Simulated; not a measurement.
**GaAs: a relaxation, part 1 of 2**

Aim: relax the cell and atoms of GaAs.

Method: DFT PBEsol, scalar-relativistic, plane waves, PAW.

4 further runs of the same task are left out: 1 that didn't finish, 3 set aside as unsound or not needed.

**What was measured.**

A printed reference work, textbook reports, for a bulk crystal of GaAs at 298 K: lattice constant a 5.65325 ± 0.00002 Å.

The results are compared with them further down.

### Step 1. The structure to begin with

Symmetry: F-43m, No. 216, cubic system. Conventional cell: a = 5.750 Å, b = 5.750 Å, c = 5.750 Å, α = 90.00°, β = 90.00°, γ = 90.00°. Ga (site symmetry -43m) is surrounded by 4 As at 2.49 Å. As (site symmetry -43m) is surrounded by 4 Ga at 2.49 Å.

Coordinates:

```xyz
2
Lattice="0.0000 2.8751 2.8751 2.8751 0.0000 2.8751 2.8751 2.8751 0.0000" Properties=species:S:1:pos:R:3 pbc="T T T"
Ga    0.0000    0.0000    0.0000
As    4.3126    4.3126    4.3126
```

Source of the structure: the Materials Project (structure only).

### Step 2. Quick check of gap, pressure and forces

input.yaml reads:

```yaml
crystal:
  lattice:
    - [0.0, 2.87509105, 2.87509105]
    - [2.87509105, 0.0, 2.87509105]
    - [2.87509105, 2.87509105, 0.0]
  atoms:
    - { symbol: Ga, position: [0.0, 0.0, 0.0] }
    - { symbol: As, position: [0.75, 0.75, 0.75] }
basis:
  ecutwfc: 420
kpoints:
  mp_grid: { grid: [6, 6, 6] }
hamiltonian:
  xc: pbesol
scf:
  occupations: { method: gaussian, width: 0.1 }
output:
  forces: true
  stress: true
  eigenvalues: true
```

On the command line:

```bash
$ dft run input.yaml --threads 4 --pin off --max-ram 8192MiB --backend cpu --events-out ev --progress --plain --runs-dir out
```

Standard output (excerpt; [...] marks lines left out):

```text
Warning: RAYON_NUM_THREADS=4 ignored (pool sized by the plan → 4); use --threads N
[...]
Pseudopotentials: kind: paw
Pseudopotential: Ga, paw, valence charge 13, recommended cutoff 420 eV (normal), Ga.paw
Pseudopotential: As, paw, valence charge 15, recommended cutoff 420 eV (normal), As.paw
Functional definition: PBEsol
[...]
Crystal: 2 atoms, lattice volume = 47.532 Å³
Basis set: ecut = 420 eV, 941 PW (Γ), exchange–correlation on 60×60×60 points (8 copies of the dense FFT grid, shifted against one another)
Bands: 18, of which v1, the nominal top of the filled ones, is band 14 counted from 1 (13 counted from 0)
Symmetry: 24 space group operations
Space group: F-43m (ITA 216), of the structure as read, at distance tolerance 3.6e-5 Å
k-points: 16 of 216 (time reversal used)
[...]
SCF iter   1: F=—  HF=-8556.814631 eV  |F-HF|=—  |Δ(HF+E_count)|=         —  Δρ=2.92e-3  dr2=6.84e-3  ethr=1.77e-3  ⟨swp⟩=5.5  Hψ=1329  notcnv=0
[...]
SCF iter   6: F=-8556.811889 eV  HF=-8556.811889 eV  |F-HF|=1.48e-9  |Δ(HF+E_count)|=   3.95e-7  Δρ=3.12e-6  dr2=3.31e-9  ethr=3.57e-10  ⟨swp⟩=5.1  Hψ=1178  notcnv=0
[...]
SCF converged after 6 iterations
Free energy (F): -8556.811889 eV
[...]
E sigma→0 (E₀):  -8556.811515 eV
Entropy (-TS):   -0.000749 eV (-0.375 meV/atom)
Fermi energy:    7.456700 eV
[...]
--- Forces (eV/Å), atoms counted from 1 ---
  atom   1  Ga    -0.00000000     0.00000000    -0.00000000
  atom   2  As     0.00000000    -0.00000000    -0.00000000
[...]
--- Stress (GPa, compression-positive) ---
       -2.905627      -0.000000      -0.000000
       -0.000000      -2.905627       0.000000
       -0.000000       0.000000      -2.905627
  P = ⅓ Tr σ = -2.9056 GPa (-29.056 kbar)
--- Band table (eV; the first three rows and the last of 16) ---
  k-point 0: bands = ["-27.7195", "-27.7195", "-27.7195", "-27.7113", "-27.7113", "-7.3240", "-7.3240", "-7.3240", "-7.2566", "-7.2566", "-5.0118", "7.3879", "7.3879", "7.3879", "7.4574", "11.0660", "11.0660", "11.0660"]
[...]
```

Run time: 3.1 s. Hardware: 4 threads of Intel Xeon at 2.50GHz (Skylake/Cascade Lake), shared host; peak memory 0.36 GiB.

The probe gives pressure -2.9 GPa, largest force 0.00 eV/Å, gap on this mesh 0.07 eV. The gap decides the next run's mesh: 10×10×10 points and a smearing of 0.01 eV.

### Step 3. Relaxing cell and atoms

input.yaml: that of step 2 with these lines changed.

```diff
@@ -11,3 +11,3 @@
 kpoints:
-  mp_grid: { grid: [6, 6, 6] }
+  mp_grid: { grid: [10, 10, 10] }
 hamiltonian:
@@ -15,3 +15,3 @@
 scf:
-  occupations: { method: gaussian, width: 0.1 }
+  occupations: { method: gaussian, width: 0.01 }
 output:
@@ -20 +20,10 @@
   eigenvalues: true
+  write_density: true
+  write_potential: true
+  elf: true
+  volumetric_format: npy
+relax:
+  adjacent_minimum: "off"
+  f_tol: 0.005
+  max_steps: 80
+  cell: { stress_tol: 0.05 }
```

On the command line:

```bash
$ dft run input.yaml --threads 4 --pin off --max-ram 8192MiB --backend cpu --events-out ev --progress --plain --runs-dir out
```

Standard output:

```text
Warning: RAYON_NUM_THREADS=4 ignored (pool sized by the plan → 4); use --threads N
Engine: dft, x86_64-unknown-linux-gnu
Pseudopotentials: kind: paw
Pseudopotential: Ga, paw, valence charge 13, recommended cutoff 420 eV (normal), Ga.paw
Pseudopotential: As, paw, valence charge 15, recommended cutoff 420 eV (normal), As.paw
Functional definition: PBEsol
  exchange = pbesol_x
  correlation = pbesol_c
Crystal: 2 atoms, lattice volume = 47.532 Å³
Basis set: ecut = 420 eV, 941 PW (Γ), exchange–correlation on 60×60×60 points (8 copies of the dense FFT grid, shifted against one another)
Bands: 18, of which v1, the nominal top of the filled ones, is band 14 counted from 1 (13 counted from 0)
Symmetry: 24 space group operations
Space group: F-43m (ITA 216), of the structure as read, at distance tolerance 3.6e-5 Å
k-points: 47 of 1000 (time reversal used)
Non-local potential: Ga, projectors of the file, l = 0: 2, l = 1: 2, l = 2: 3, l = 3: 1
Non-local potential: As, projectors of the file, l = 0: 2, l = 1: 2, l = 2: 3, l = 3: 1
PAW form: soft (Blöchl's): semilocal exchange-correlation on the pseudo side does not see the compensation charge
PAW frozen core: Ga, regenerated for the run's functional, and the local potential with it (the file was generated under x = pbe(κ = 0.804, μ = 0.2195149727645171), c = pbe(β = 0.06672455060314922))
PAW frozen core: As, regenerated for the run's functional, and the local potential with it (the file was generated under x = pbe(κ = 0.804, μ = 0.2195149727645171), c = pbe(β = 0.06672455060314922))
PAW one-centre angular grid: Ga, 590 points (default); XC on 64 Gauss nodes
PAW one-centre angular grid: As, 590 points (default); XC on 64 Gauss nodes
Initial density: superposition of atomic densities (neutral atoms: chi_scale 0, normalization atom), corrected by the library's trained network
Initial wavefunctions: pseudopotential atomic-orbital guess
Functional: x = pbesol(κ = 0.804, μ = 0.12345679012345678), c = pbesol(β = 0.046)
SCF iter   1: F=—  HF=-8556.840425 eV  |F-HF|=—  |Δ(HF+E_count)|=         —  Δρ=3.40e-3  dr2=9.11e-3  ethr=1.77e-3  ⟨swp⟩=6.0  Hψ=3938  notcnv=0
preconditioner: auto → none  [insulator: Δε(μ)=0.058 eV  Ē_g=15.163 eV  σ=0.010 eV  W_gap=1.00  n_scr=14 (ndim 8)  ℏωp=22.9 eV  f_vac=0.105  D(μ)=0.00/eV (n_scr^D=0)  ε∞_Penn≈3.3]
SCF iter   2: F=—  HF=-8556.837264 eV  |F-HF|=—  |Δ(HF+E_count)|=   3.16e-3  Δρ=1.15e-3  dr2=6.42e-4  ethr=3.25e-5  ⟨swp⟩=2.3  Hψ=1637  notcnv=0
SCF iter   3: F=—  HF=-8556.837306 eV  |F-HF|=—  |Δ(HF+E_count)|=   4.21e-5  Δρ=4.42e-4  dr2=1.04e-4  ethr=2.29e-6  ⟨swp⟩=2.0  Hψ=1469  notcnv=0
SCF iter   4: F=—  HF=-8556.837314 eV  |F-HF|=—  |Δ(HF+E_count)|=   7.38e-6  Δρ=2.07e-4  dr2=1.31e-5  ethr=3.72e-7  ⟨swp⟩=2.0  Hψ=1447  notcnv=0
SCF iter   5: F=—  HF=-8556.837326 eV  |F-HF|=—  |Δ(HF+E_count)|=   1.28e-5  Δρ=3.98e-5  dr2=4.47e-7  ethr=4.69e-8  ⟨swp⟩=2.0  Hψ=1269  notcnv=0
SCF iter   6: F=-8556.837327 eV  HF=-8556.837327 eV  |F-HF|=4.39e-9  |Δ(HF+E_count)|=   4.45e-7  Δρ=4.38e-6  dr2=6.06e-9  ethr=3.57e-10  ⟨swp⟩=9.0  Hψ=5706  notcnv=0
SCF 1 converged in 6 iterations: F = -8556.837327 eV  dr2 = 6.06e-9
relax step   1: F+E_penalty+E_count = -8556.83732673 eV  Δ(F+E_penalty+E_count) = +0.000e0 eV  max|allowed force component| = 1.006e-16 eV/Å  Δτ_max = 0.0000 Å  P = -2.971 GPa  Ω = 47.532 Å³  (6 SCF iters, dr2 threshold 1.00e-7 eV, accepted)
Crystal: 2 atoms, lattice volume = 45.600 Å³
Basis set: ecut = 420 eV, 893 PW (Γ), exchange–correlation on 60×60×60 points (8 copies of the dense FFT grid, shifted against one another)
Initial density: handed on by an earlier stage of this run
Initial wavefunctions: those handed on with the density
iter 1 solved again at ethr=4.82e-6 eV; its pass at ethr=3.10e-3 eV (dr2=1.35e-3 eV) is discarded
SCF iter   1: F=—  HF=-8556.858969 eV  |F-HF|=—  |Δ(HF+E_count)|=         —  Δρ=1.56e-3  dr2=1.36e-3  ethr=4.82e-6  ⟨swp⟩=2.0  Hψ=4913  notcnv=0
preconditioner: auto → none  [insulator: Δε(μ)=0.374 eV  Ē_g=15.386 eV  σ=0.010 eV  W_gap=1.00  n_scr=14 (ndim 8)  ℏωp=23.3 eV  f_vac=0.066  D(μ)=0.00/eV (n_scr^D=0)  ε∞_Penn≈3.3]
SCF iter   2: F=—  HF=-8556.858827 eV  |F-HF|=—  |Δ(HF+E_count)|=   1.43e-4  Δρ=7.15e-4  dr2=2.29e-4  ethr=4.82e-6  ⟨swp⟩=2.1  Hψ=1087  notcnv=0
SCF iter   3: F=—  HF=-8556.858850 eV  |F-HF|=—  |Δ(HF+E_count)|=   2.31e-5  Δρ=1.32e-4  dr2=1.16e-5  ethr=8.17e-7  ⟨swp⟩=3.0  Hψ=1552  notcnv=0
SCF iter   4: F=—  HF=-8556.858848 eV  |F-HF|=—  |Δ(HF+E_count)|=   2.32e-6  Δρ=4.54e-5  dr2=5.15e-7  ethr=4.16e-8  ⟨swp⟩=2.0  Hψ=1504  notcnv=0
SCF iter   5: F=-8556.858848 eV  HF=-8556.858848 eV  |F-HF|=2.14e-7  |Δ(HF+E_count)|=   4.35e-7  Δρ=1.84e-5  dr2=1.08e-7  ethr=7.14e-10  ⟨swp⟩=9.0  Hψ=6615  notcnv=0
SCF 2 converged in 5 iterations: F = -8556.858848 eV  dr2 = 1.08e-7
  Residual-converged pass: ⟨swp⟩=1.0  Hψ=1036  notcnv=0  max |occ|·‖R‖ = 7.0e-9 eV (tolerance 1.0e-8 eV)  dr2=1.08e-7  dr2_onsite=1.52e-7  max |Δocc| = 1.5e-160
relax step   2: F+E_penalty+E_count = -8556.85884783 eV  Δ(F+E_penalty+E_count) = -2.152e-2 eV  max|allowed force component| = 3.759e-17 eV/Å  Δτ_max = 0.0000 Å  P = -0.439 GPa  Ω = 45.600 Å³  energy of the carried Pulay correction = +3.478e-4 eV  (5 SCF iters, dr2 threshold 2.00e-7 eV, accepted)
Crystal: 2 atoms, lattice volume = 45.281 Å³
iter 1 solved again at ethr=1.51e-7 eV; its pass at ethr=3.10e-3 eV (dr2=4.23e-5 eV) is discarded
SCF iter   1: F=—  HF=-8556.859308 eV  |F-HF|=—  |Δ(HF+E_count)|=         —  Δρ=2.72e-4  dr2=4.15e-5  ethr=1.51e-7  ⟨swp⟩=2.0  Hψ=4781  notcnv=0
preconditioner: auto → none  [insulator: Δε(μ)=0.425 eV  Ē_g=15.410 eV  σ=0.010 eV  W_gap=1.00  n_scr=14 (ndim 8)  ℏωp=23.4 eV  f_vac=0.072  D(μ)=0.00/eV (n_scr^D=0)  ε∞_Penn≈3.3]
SCF iter   2: F=—  HF=-8556.859305 eV  |F-HF|=—  |Δ(HF+E_count)|=   3.12e-6  Δρ=1.25e-4  dr2=7.14e-6  ethr=1.48e-7  ⟨swp⟩=1.9  Hψ=933  notcnv=0
SCF iter   3: F=—  HF=-8556.859306 eV  |F-HF|=—  |Δ(HF+E_count)|=   1.11e-6  Δρ=2.86e-5  dr2=6.41e-7  ethr=2.55e-8  ⟨swp⟩=2.8  Hψ=1316  notcnv=0
SCF iter   4: F=-8556.859306 eV  HF=-8556.859306 eV  |F-HF|=2.37e-9  |Δ(HF+E_count)|=   2.41e-7  Δρ=9.21e-6  dr2=2.06e-8  ethr=7.14e-10  ⟨swp⟩=9.3  Hψ=6480  notcnv=0
SCF 3 converged in 4 iterations: F = -8556.859306 eV  dr2 = 2.06e-8
  Residual-converged pass: ⟨swp⟩=1.1  Hψ=1039  notcnv=0  max |occ|·‖R‖ = 7.0e-9 eV (tolerance 1.0e-8 eV)  dr2=2.06e-8  dr2_onsite=1.83e-8  max |Δocc| = 1.1e-205
relax step   3: F+E_penalty+E_count = -8556.85930587 eV  Δ(F+E_penalty+E_count) = -4.580e-4 eV  max|allowed force component| = 3.296e-17 eV/Å  Δτ_max = 0.0000 Å  P = +0.042 GPa  Ω = 45.281 Å³  energy of the carried Pulay correction = +4.066e-4 eV  (4 SCF iters, dr2 threshold 2.00e-7 eV, accepted)
Basis set: ecut = 420 eV, 893 PW (Γ), exchange–correlation on 54×54×54 points (8 copies of the dense FFT grid, shifted against one another)
Initial wavefunctions: pseudopotential atomic-orbital guess (no wavefunctions were taken with the density)
iter 1 solved again at ethr=2.53e-7 eV; its pass at ethr=3.10e-3 eV (dr2=7.07e-5 eV) is discarded
SCF iter   1: F=—  HF=-8556.858913 eV  |F-HF|=—  |Δ(HF+E_count)|=         —  Δρ=4.06e-5  dr2=2.65e-7  ethr=2.53e-7  ⟨swp⟩=3.0  Hψ=5988  notcnv=0
preconditioner: auto → none  [insulator: Δε(μ)=0.425 eV  Ē_g=15.409 eV  σ=0.010 eV  W_gap=1.00  n_scr=14 (ndim 8)  ℏωp=23.4 eV  f_vac=0.071  D(μ)=0.00/eV (n_scr^D=0)  ε∞_Penn≈3.3]
SCF iter   2: F=—  HF=-8556.858911 eV  |F-HF|=—  |Δ(HF+E_count)|=   2.18e-6  Δρ=3.84e-5  dr2=3.06e-7  ethr=9.47e-10  ⟨swp⟩=2.0  Hψ=1503  notcnv=0
SCF iter   3: F=—  HF=-8556.858911 eV  |F-HF|=—  |Δ(HF+E_count)|=   3.59e-8  Δρ=6.20e-6  dr2=1.62e-8  ethr=9.47e-10  ⟨swp⟩=2.0  Hψ=1260  notcnv=0
SCF iter   4: F=—  HF=-8556.858911 eV  |F-HF|=—  |Δ(HF+E_count)|=   2.25e-8  Δρ=2.39e-6  dr2=1.91e-9  ethr=5.78e-11  ⟨swp⟩=2.0  Hψ=1269  notcnv=0
SCF iter   5: F=—  HF=-8556.858911 eV  |F-HF|=—  |Δ(HF+E_count)|=  4.26e-10  Δρ=6.16e-7  dr2=1.14e-10  ethr=6.82e-12  ⟨swp⟩=2.0  Hψ=1504  notcnv=0
SCF iter   6: F=-8556.858911 eV  HF=-8556.858911 eV  |F-HF|=1.82e-12  |Δ(HF+E_count)|=  2.36e-11  Δρ=7.30e-8  dr2=1.31e-12  ethr=1.00e-12  ⟨swp⟩=5.0  Hψ=3594  notcnv=0
SCF 4 converged in 6 iterations: F = -8556.858911 eV  dr2 = 1.31e-12
relax step   4: F+E_penalty+E_count = -8556.85891084 eV  Δ(F+E_penalty+E_count) = +3.950e-4 eV  max|allowed force component| = 2.602e-17 eV/Å  Δτ_max = 0.0000 Å  P = +0.040 GPa  Ω = 45.281 Å³  stress off target by 4.04e-2 GPa  SCF on the basis re-selected at this cell (its energy is not comparable with the rows above)  (6 SCF iters)
basis re-selected at this cell: Δ(F+E_penalty+E_count) = +3.950e-4 eV, ΔP = -0.001 GPa vs the last step (what re-selecting the basis moved, of the pressure what is left beyond the Pulay correction that the steps carried, after the strain that the cell walked since its last selection, with what the two solves' SCF thresholds leave and, on support functions, any second-order correction that the steps lacked; it is no measure of the basis error at this ecutwfc). The dense FFT grid was sized anew with the basis: this SCF ran on 27×27×27 points, the steps before it on 30×30×30, so part of this shift can come from that change (see relax.cell in the input reference). This SCF's stress stands 4.04e-2 GPa from its target on what of the cell is left free (relax.cell.stress_tol is 5.00e-2 GPa) and its largest allowed force component is 2.60e-17 eV/Å (relax.f_tol is 5.00e-3 eV/Å): within both
SCF converged after 6 iterations
Free energy (F): -8556.858911 eV
Harris-Foulkes:  -8556.858911 eV  (|F-HF|=1.82e-12)
Internal energy: -8556.858911 eV  (E = F + TS)
E sigma→0 (E₀):  -8556.858911 eV
Fermi energy:    8.231646 eV
--- Per-component energies (eV) ---
  E_band       = -316.977083
  E_kinetic    = 219.360312
  E_local      = -3922.110558  (includes V_loc(G=0)·N_el)
  E_nonlocal   = -242.304891
  E_hartree    = 1973.018997
  E_xc         = -147.231758
  E_vxc        = -137.416393  (∫ρ·V_xc dr)
  E_paw        = -3742.720979  (= ΣΔE_a)
  E_vpaw       = -180.543370  (= ΣTr[D̂ρ^β])
  E_aug_tail   = -0.000137  (compensation charges beyond the density's cutoff)
  E_ewald      = -2696.699302
  E_core_change = 1.829407  (= ΣΔE_core)
  E_smearing   = -0.000000  (= −TS)
  E_closure    = 0.000000  (closes the sum)
  Σ components = -8556.858911   (vs F -8556.858911, Δ=0.00e0)
--- Forces (eV/Å), atoms counted from 1 ---
  atom   1  Ga    -0.00000000    -0.00000000     0.00000000
  atom   2  As     0.00000000     0.00000000    -0.00000000
  max |Σ_I F_I| component: 4.05e-17 eV/Å
--- Stress (GPa, compression-positive) ---
        0.040419      -0.000000       0.000000
       -0.000000       0.040419       0.000000
       -0.000000       0.000000       0.040419
  P = ⅓ Tr σ = 0.0404 GPa (0.404 kbar)
--- Band table (eV; the first three rows and the last of 47) ---
  k-point 0: bands = ["-27.1484", "-27.1484", "-27.1484", "-27.1385", "-27.1385", "-6.7601", "-6.7601", "-6.7601", "-6.6813", "-6.6813", "-4.7173", "8.0189", "8.0189", "8.0189", "8.4441", "11.7192", "11.7192", "11.7192"]
  k-point 1: bands = ["-27.1483", "-27.1483", "-27.1483", "-27.1384", "-27.1384", "-6.7692", "-6.7577", "-6.7577", "-6.6814", "-6.6814", "-4.5996", "6.4793", "7.8595", "7.8595", "9.4331", "11.9532", "11.9552", "11.9552"]
  k-point 2: bands = ["-27.1483", "-27.1481", "-27.1481", "-27.1384", "-27.1384", "-6.7913", "-6.7520", "-6.7520", "-6.6814", "-6.6814", "-4.2618", "4.6975", "7.5164", "7.5164", "9.5338", "12.4144", "12.4144", "13.0993"]
  k-point 46: bands = ["-27.1483", "-27.1474", "-27.1466", "-27.1386", "-27.1378", "-6.8615", "-6.7268", "-6.7156", "-6.6938", "-6.6764", "-2.1634", "1.3618", "4.5348", "4.7075", "11.8493", "12.0085", "14.2507", "14.6381"]
--- Relaxed structure (3 steps of the walk, 3 accepted, 1 SCFs on fresh bases) ---
  F+E_penalty+E_count = -8556.85891084 eV   max|allowed force component| = 2.602e-17 eV/Å   (the final SCF, on the basis selected at the relaxed cell)
  cell:  # Å, volume = 45.2812 Å³
    - [-1.2993198683883756e-33, 2.828976385378283, 2.828976385378283]
    - [2.828976385378283, 2.9553157790794417e-33, 2.828976385378283]
    - [2.828976385378283, 2.828976385378283, 5.120848893060068e-33]
  atoms:
    - { symbol: Ga, position: [7.84303153304793e-34, -7.619742379082154e-34, -8.45707670645382e-34] }
    - { symbol: As, position: [0.7500000000000001, 0.7500000000000001, 0.7500000000000001] }
```

It took 25 s on 4 threads of Intel Xeon at 2.50GHz (Skylake/Cascade Lake), shared host; peak memory 0.44 GiB.

Step by step:

| step | E - E(step 1) (eV/cell) | largest force component (eV/Å) | pressure (GPa) | volume (Å³) |
| --- | --- | --- | --- | --- |
| 1 | 0.0000 | 0.0000 | -2.97 | 47.53 |
| 2 | -0.0215 | 0.0000 | -0.44 | 45.60 |
| 3 | -0.0220 | 0.0000 | 0.04 | 45.28 |
| 4 | -0.0216 | 0.0000 | 0.04 | 45.28 |

Step 1 is the start. Step 4 repeats the geometry before it on a plane-wave basis chosen anew for that cell, so its energy need not be comparable with the rows above.

Lengths and angles in the start's conventional setting:

|  | before | after | change |
| --- | --- | --- | --- |
| a (Å) | 5.750 | 5.658 | -1.6 % |
| b (Å) | 5.750 | 5.658 | -1.6 % |
| c (Å) | 5.750 | 5.658 | -1.6 % |
| volume (Å³/atom) | 23.77 | 22.64 | -4.7 % |
| shortest distance (Å) | 2.490 | 2.450 | -1.6 % |
| space group (0.01 Å) | F-43m | F-43m | same |

The run keeps the 24 symmetry operations of the start, so it could not have lowered the symmetry.

The maps below are laid out on this run's own conventional cell (a, b, c = 5.658, 5.658, 5.658 Å).

Density in a lattice plane of the grid's cell (edges 5.66 and 5.66 Å, at 0.000 of the third edge), which holds Ga.

Ten even steps from ' ' (0.02 e/Å³) to '@' (52.38 e/Å³):
```
==::                                          ::
                                                
                                                
                                                
                                                
                                                
                                                
                                                
                      ::==::                    
                    ..++@@++..                  
                      ::==::                    
                                                
                                                
                                                
                                                
                                                
                                                
                                                
==::                                          ::
@@++..                                      ..++
```
Columns run along the first of these edges and rows up along the second, over one cell in 24 and 20 even steps from the bottom left corner. Atoms in the plane (fractional): Ga at (0.00, 0.00), Ga at (0.50, 0.50).

ELF in the same plane.

Values, 12 rows by 12 columns:
```
0.08 0.19 0.30 0.33 0.15 0.05 0.02 0.05 0.15 0.33 0.30 0.19
0.26 0.30 0.49 0.47 0.31 0.15 0.08 0.15 0.31 0.47 0.49 0.30
0.25 0.33 0.47 0.50 0.47 0.33 0.25 0.33 0.47 0.50 0.47 0.33
0.08 0.15 0.31 0.47 0.49 0.30 0.26 0.30 0.49 0.47 0.31 0.15
0.02 0.05 0.15 0.33 0.30 0.19 0.08 0.19 0.30 0.33 0.15 0.05
0.01 0.02 0.08 0.25 0.26 0.08 0.55 0.08 0.26 0.25 0.08 0.02
0.02 0.05 0.15 0.33 0.30 0.19 0.08 0.19 0.30 0.33 0.15 0.05
0.08 0.15 0.31 0.47 0.49 0.30 0.26 0.30 0.49 0.47 0.31 0.15
0.25 0.33 0.47 0.50 0.47 0.33 0.25 0.33 0.47 0.50 0.47 0.33
0.26 0.30 0.49 0.47 0.31 0.15 0.08 0.15 0.31 0.47 0.49 0.30
0.08 0.19 0.30 0.33 0.15 0.05 0.02 0.05 0.15 0.33 0.30 0.19
0.55 0.08 0.26 0.25 0.08 0.02 0.01 0.02 0.08 0.25 0.26 0.08
```
Columns run along the first of these edges and rows up along the second, over one cell in 12 and 12 even steps from the bottom left corner. Atoms in the plane (fractional): Ga at (0.00, 0.00), Ga at (0.50, 0.50).

Both are smooth fields of the valence electrons: close to the nuclei they are not physical.

Outside the cores ELF peaks at 0.77 on the As–Ga line, 1.0 Å from As.

(Continued in part 2 of 2.)
